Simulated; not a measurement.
# BiPt, vacancy hop by nudged elastic band

The command:

```bash
dft run input.yaml --threads 4 --pin off --max-ram 8192MiB --backend cpu --events-out ev --progress --plain --runs-dir out
```

input.yaml:

```yaml
crystal:
  lattice:
    - [8.63166598, -5.8e-07, 0.0]
    - [-4.31583249, 7.47524231, 0.0]
    - [0.0, 0.0, 5.491059]
  atoms:
    - { symbol: Pt, position: [0.00231611, -0.00010521, 0.0029244] }
    - { symbol: Pt, position: [-0.00393095, -0.0024652, 0.49732483] }
    - { symbol: Bi, position: [0.16277412, 0.33555174, 0.25307733] }
    - { symbol: Bi, position: [0.33968352, 0.17084194, 0.7527585] }
    - { symbol: Pt, position: [-0.00211895, 0.49980687, 0.00371507] }
    - { symbol: Pt, position: [-0.00046432, 0.49987033, 0.50576002] }
    - { symbol: Bi, position: [0.16775918, 0.83490067, 0.24393399] }
    - { symbol: Bi, position: [0.33055426, 0.66579213, 0.74629504] }
    - { symbol: Pt, position: [0.50249642, -0.00213881, -0.00230415] }
    - { symbol: Pt, position: [0.49863304, -0.00151931, 0.50827221] }
    - { symbol: Bi, position: [0.66538965, 0.33264625, 0.24812768] }
    - { symbol: Bi, position: [0.84081024, 0.17321539, 0.74633312] }
    - { symbol: Pt, position: [0.50577865, 0.50288762, 0.50040913] }
    - { symbol: Bi, position: [0.66829373, 0.83211192, 0.24674198] }
    - { symbol: Bi, position: [0.83525841, 0.6683176, 0.7478393] }
kpoints:
  mp_grid: { grid: [2, 2, 3] }
magnetization:
  spin_polarized: false
scf:
  occupations: { method: fermi_dirac, width: 0.05 }
hamiltonian:
  pseudopotentials: { kind: paw }
  xc: pbe
basis:
  ecutwfc: 420
neb:
  images: 5
  relax_end_points: true
  climbing: true
  f_tol: 0.1
  max_iterations: 40
  order_check: false
  final_atoms:
    - { symbol: Pt, position: [0.00231611, -0.00010521, 0.0029244] }
    - { symbol: Pt, position: [-0.00393095, -0.0024652, 0.49732483] }
    - { symbol: Bi, position: [0.16277412, 0.33555174, 0.25307733] }
    - { symbol: Bi, position: [0.33968352, 0.17084194, 0.7527585] }
    - { symbol: Pt, position: [-0.00211895, 0.49980687, 0.00371507] }
    - { symbol: Pt, position: [-0.00046432, 0.49987033, 0.50576002] }
    - { symbol: Bi, position: [0.16775918, 0.83490067, 0.24393399] }
    - { symbol: Bi, position: [0.33055426, 0.66579213, 0.74629504] }
    - { symbol: Pt, position: [0.50249642, -0.00213881, -0.00230415] }
    - { symbol: Pt, position: [0.49863304, -0.00151931, 0.50827221] }
    - { symbol: Bi, position: [0.66538965, 0.33264625, 0.24812768] }
    - { symbol: Bi, position: [0.84081024, 0.17321539, 0.74633312] }
    - { symbol: Pt, position: [0.49667319, 0.50108357, 0.00181406] }
    - { symbol: Bi, position: [0.66829373, 0.83211192, 0.24674198] }
    - { symbol: Bi, position: [0.83525841, 0.6683176, 0.7478393] }
```

Origin of the cell: a database entry, scaled a little.

The cell is 2×2×1 cells of BiPt with one Pt taken out; atom 13 (Pt) hops into the empty site, 2.74 Å away before the end points are relaxed. All atoms were shaken by about 0.02 Å first.

Output (shortened):

```
Warning: neb: disabling space-group detection — the band's intermediate images generally break the endpoint symmetry, so no spatial operation reduces the k-mesh or symmetrises the density, ex […]
Pseudopotentials: kind: paw
Pseudopotential: Pt, paw, valence charge 18, recommended cutoff 420 eV (normal), Pt.paw
Pseudopotential: Bi, paw, valence charge 15, recommended cutoff 420 eV (normal), Bi.paw
Functional definition: PBE
  exchange = pbe_x(kappa = kappa, mu = beta*pi^2/3)
  correlation = pbe_c(beta = beta)
parallel-image band execution: 4 concurrent image workers
NEB image 0
Crystal: 15 atoms, lattice volume = 354.304 Å³
Basis set: ecut = 420 eV, 6925 PW (Γ), exchange–correlation on 120×120×80 points (8 copies of the dense FFT grid, shifted against one another)
Bands: 148, of which v1, the nominal top of the filled ones, is band 123 counted from 1 (122 counted from 0)
[… 6 lines left out …]
Initial density: superposition of atomic densities (neutral atoms: chi_scale 0, normalization atom), corrected by the library's trained network
Functional: x = pbe(κ = 0.804, μ = 0.219515), c = pbe(β = 0.066725)
SCF iter   1: F=—  HF=-186836.795825 eV  Δρ=3.30e-3  dr2=2.89e-2  defer=10
SCF iter   2: F=—  HF=-186836.799067 eV  Δρ=1.15e-3  dr2=6.44e-3  defer=72
SCF iter   3: F=—  HF=-186836.798437 eV  Δρ=6.07e-4  dr2=2.00e-3  defer=72
[… 2 lines left out …]
SCF iter   6: F=—  HF=-186836.797237 eV  Δρ=1.50e-5  dr2=1.32e-6  defer=72
SCF iter   7: F=—  HF=-186836.797237 eV  Δρ=5.30e-6  dr2=1.42e-7  defer=72
SCF iter   8: F=-186836.797237 eV  HF=-186836.797237 eV  Δρ=1.73e-6  dr2=1.89e-8
NEB iter   1: max|band force component| = 4.047e0 eV/Å  barrier→ = 2.3847 eV  barrier← = 2.3847 eV  Δτ_max = 0.2000 Å  (61 SCF iters)
NEB iter   2: max|band force component| = 8.407e-1 eV/Å  barrier→ = 1.0767 eV  barrier← = 1.0767 eV  Δτ_max = 0.1306 Å  (40 SCF iters)
NEB iter   3: max|band force component| = 2.081e-1 eV/Å  barrier→ = 1.0090 eV  barrier← = 1.0090 eV  CI = image 3  Δτ_max = 0.0310 Å  (37 SCF iters)
NEB iter   4: max|band force component| = 9.196e-2 eV/Å  barrier→ = 1.0012 eV  barrier← = 1.0012 eV  CI = image 3  Δτ_max = 0.0000 Å  (31 SCF iters)
--- NEB band (7 images, 4 band iterations, 169 SCF iterations, 44 more in tests of the images' electronic states and relaxations of end points) ---
  forward barrier  = 1.001209 eV
  backward barrier = 1.001203 eV
  lagrangian_above_aufbau_ev (what the smearing adds, to first order; not taken off the barriers): saddle image -0.024936 eV, end points -0.033671 and -0.033686 eV
  climbing image's point = of an order that was not read
  energies are F+E_penalty+E_count in eV, relative to image 0
  image     s (Å)  Δ vs image 0  max|band force component| (eV/Å)
      0    0.0000      0.000000                                 —
      1    0.4979      0.201977                          9.196e-2
      2    0.9962      0.683486                          2.892e-2
  *   3    1.4947      1.001209                          2.107e-2
      4    1.9932      0.683751                          2.885e-2
      5    2.4913      0.202243                          9.132e-2
      6    2.9891      0.000006                                 —
```

The converged band:

```tsv
image	path over all atoms (Å)	ΔF (eV)	Pt x	y	z (Å)
0	0.00	0.000	2.16	3.74	2.75
1	0.50	0.202	2.16	3.74	2.35
2	1.00	0.683	2.16	3.74	1.88
3	1.49	1.001	2.16	3.74	1.37
4	1.99	0.684	2.16	3.74	0.87
5	2.49	0.202	2.16	3.74	0.40
6	2.99	0.000	2.16	3.74	0.00
```

Relaxed start, forces in eV/Å:

```xyz
15
Lattice="8.632 0.000 0.000 -4.316 7.475 0.000 0.000 0.000 5.491" Properties=species:S:1:pos:R:3:forces:R:3 pbc="T T T" image=0
Pt    0.005    0.005    0.000   -0.001    0.000   -0.001
Pt    0.004    0.004    2.746    0.001    0.001    0.000
Bi    0.076    2.538    1.333    0.001    0.000   -0.002
Bi    2.163    1.332    4.158    0.000    0.001    0.002
Pt   -2.153    3.742    0.001    0.000    0.001   -0.001
Pt   -2.153    3.743    2.746    0.000    0.000   -0.001
Bi   -2.153    6.234    1.449    0.000    0.000   -0.001
Bi    0.076    4.948    4.159    0.000   -0.001    0.003
Pt    4.321    0.005    0.000    0.000   -0.001    0.000
Pt    4.321    0.005    2.746    0.000    0.000    0.000
Bi    4.250    2.538    1.333    0.000    0.000   -0.002
Bi    6.479    1.251    4.043    0.000    0.000    0.001
Pt    2.163    3.742    2.746   -0.001    0.000    0.000
Bi    2.163    6.152    1.333    0.000    0.000   -0.003
Bi    4.250    4.947    4.159    0.000    0.000    0.003
```

Highest image (3), forces in eV/Å:

```xyz
15
Lattice="8.632 0.000 0.000 -4.316 7.475 0.000 0.000 0.000 5.491" Properties=species:S:1:pos:R:3:forces:R:3 pbc="T T T" image=3
Pt    0.070   -0.034   -0.036   -0.017    0.010    0.003
Pt    0.069   -0.034    2.783   -0.017    0.010   -0.003
Bi   -0.141    2.413    1.373    0.018    0.011    0.000
Bi    2.160    1.532    4.119    0.000    0.021    0.000
Pt   -2.155    3.819   -0.036    0.000   -0.020    0.003
Pt   -2.155    3.819    2.783    0.000   -0.020   -0.003
Bi   -2.155    6.234    1.373    0.000    0.000    0.000
Bi    0.247    4.847    4.119    0.018   -0.010    0.000
Pt    4.251   -0.034   -0.036    0.017    0.010    0.003
Pt    4.251   -0.034    2.783    0.017    0.010   -0.003
Bi    4.462    2.413    1.373   -0.018    0.011    0.000
Bi    6.476    1.250    4.119    0.000    0.000    0.000
Pt    2.160    3.742    1.374    0.000    0.000    0.000
Bi    2.160    6.399    1.373    0.000   -0.021    0.000
Bi    4.074    4.847    4.119   -0.018   -0.010    0.000
```

Relaxed end, forces in eV/Å:

```xyz
15
Lattice="8.632 0.000 0.000 -4.316 7.475 0.000 0.000 0.000 5.491" Properties=species:S:1:pos:R:3:forces:R:3 pbc="T T T" image=6
Pt    0.001    0.005    0.001    0.000   -0.001    0.000
Pt    0.000    0.003    2.746    0.000    0.001   -0.001
Bi    0.071    2.537    1.414   -0.002   -0.001    0.004
Bi    2.158    1.332    4.079    0.000   -0.003   -0.004
Pt   -2.158    3.741    0.001    0.001    0.000    0.000
Pt   -2.158    3.742    2.747    0.000    0.000    0.000
Bi   -2.158    6.233    1.298    0.000    0.000    0.002
Bi    0.071    4.946    4.080   -0.001    0.001   -0.004
Pt    4.316    0.004    0.001    0.000    0.000    0.000
Pt    4.317    0.003    2.746   -0.001    0.001    0.000
Bi    4.244    2.537    1.414    0.002   -0.001    0.005
Bi    6.474    1.250    4.195    0.000    0.000   -0.002
Pt    2.158    3.741    0.001    0.000    0.000    0.000
Bi    2.158    6.151    1.413    0.000    0.001    0.004
Bi    4.245    4.946    4.080    0.002    0.001   -0.004
```

Barrier of this path: 1.00 eV forwards, 1.00 eV backwards, after 4 band iterations.

Caveats: no moments, though an odd count or open d shells may carry them; no spin-orbit coupling, though heavy elements are present; the k mesh is coarse if the cell is a metal; a small cell with a neutral vacancy and no spin, whose shape can make like sites unlike; the cell is held at a rescaled volume, and strain moves barriers; the hop was drawn among near neighbours and need not be the easiest path; few images and a loose tolerance, and neither the top nor the ends were tested for their order.

Time: 350 s of wall time on 4 CPU thread(s) of a shared host, from the program's own first density.
